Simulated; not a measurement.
Crystal: SiO2.

```
Si O
1.0
     4.91497    0.00000    0.00000
    -2.45748    4.25649    0.00000
     0.00000    0.00000    5.43130
Si O
3 6
Direct
  0.46891 0.00000 0.33333
  0.00000 0.46891 0.66667
  0.53109 0.53109 0.00000
  0.85583 0.58661 0.88178
  0.73078 0.14417 0.54844
  0.41339 0.26922 0.21511
  0.14417 0.73078 0.45156
  0.58661 0.85583 0.11822
  0.26922 0.41339 0.78489
```

The cell comes from a database or a generator and needn't be the stable form of this composition.

Program: an electronic-structure code. Alike in all runs: task band structure; potentials or basis built-in PAW; no spin polarisation; cell as given; k mesh 6 × 6 × 5; smearing fermi-dirac 0.05 eV.

Task: Order these runs on this cell by their pressure, lowest first.
A. level BLYP; cutoff (eV) 420
B. level LDA; cutoff (eV) 420
C. level r2SCAN; cutoff (eV) 500

Result: B (-2.0 GPa), C (0.0 GPa), A (7.0 GPa).

Caveats: the PAW data sets come from PBE, with cores solved anew for the run's functional, which leaves a small shift of forces and pressure.

Runs at the PBE level aren't shown here.

Wall times with 9 atoms in the input: BLYP band structure, 12 s; LDA band structure, 18 s; r2SCAN band structure, 25 s. They ran on 4 threads of Arm Neoverse V1. The times give a sense of scale, and aren't a controlled comparison. The hosts were shared, so the times are rough. The program was a development build.
